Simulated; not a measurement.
**Al: the effect of functional**

The system is Al.

```xyz
1
Lattice="0.0000 2.0248 2.0248 2.0248 0.0000 2.0248 2.0248 2.0248 0.0000" Properties=species:S:1:pos:R:3 pbc="T T T"
Al    0.0000    0.0000    0.0000
```

Alike in all runs:

```yaml
Program: an electronic-structure code
Task: band structure
Potentials_or_basis: all-electron LAPW, scalar-relativistic
Basis_error_allowed: 0.001 eV/atom
k_mesh: 11 × 11 × 11
Occupations: fermi-dirac, width 0.05 eV
Spin: no spin polarisation
```

Task: One run gave: pressure -0.4 GPa. Which functional did it use?
A. r2SCAN
B. LDA
C. PBE
D. PBEsol

Result: C.

```csv
functional,cutoff,pressure (GPa)
PBEsol,130 eV (chosen from the basis error),-1.9
LDA,131 eV (chosen from the basis error),-3.6
r2SCAN,130 eV (chosen from the basis error),-3.2
PBE,130 eV (chosen from the basis error),-0.4
```

Cost: 4 timed runs behind this took 2.6 to 3.6 s of wall time each, on one thread of AMD EPYC 7R43 (Zen 3). The hosts were shared, and the program was a development build.
